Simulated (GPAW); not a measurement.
# ZrTiN2 in GPAW: tuning eigensolver

The system is ZrTiN2.

```
Zr Ti N
1.0
     3.15874    0.00000    0.00000
     0.00000    3.15874    0.00000
     0.00000    0.00000    4.45966
Zr Ti N
1 1 2
Direct
  0.00000 0.00000 0.00000
  0.50000 0.50000 0.50000
  0.50000 0.50000 0.00000
  0.00000 0.00000 0.50000
```

The cell comes from a database or a generator and needn't be the stable form of this composition.

```yaml
Program: GPAW 26.7.0
Task: tuning run
Functional: PBE
Potentials_or_basis: GPAW PAW data sets (gpaw-data 1.2.1)
Cutoff: 800 eV
Basis: pw
k_mesh: 5 × 5 × 4
Occupations: fermi-dirac, width 0.05 eV
Spin: no spin polarisation
```

These are the settings of the first run; the series varies eigensolver, with any setting tied to it.

Hardware: 1 thread of Arm Neoverse N1.

| eigensolver | energy less the last converged row (meV/atom) | SCF cycles | wall time (s) | peak memory (GiB) |
| --- | --- | --- | --- | --- |
| default | 0.00 | 12 | 52 | 0.19 |
| davidson niter=2 | 0.00 | 12 | 44 | 0.19 |
| davidson niter=4 | 0.00 | 12 | 73 | 0.19 |
| rmm-diis | not converged | - | - | - |
| ppcg | 0.00 | 12 | 52 | 0.19 |
| cg | 0.00 | - | 72 | 0.2 |

Fastest here: davidson niter=2 (44 s), level within noise with default, ppcg; slowest of those that converged: davidson niter=4 (73 s). These are single runs, one after another on one machine, so differences under about a fifth mean little.

Caveat: the k mesh is coarse (spacing up to 0.40 Å⁻¹), so the values aren't converged.
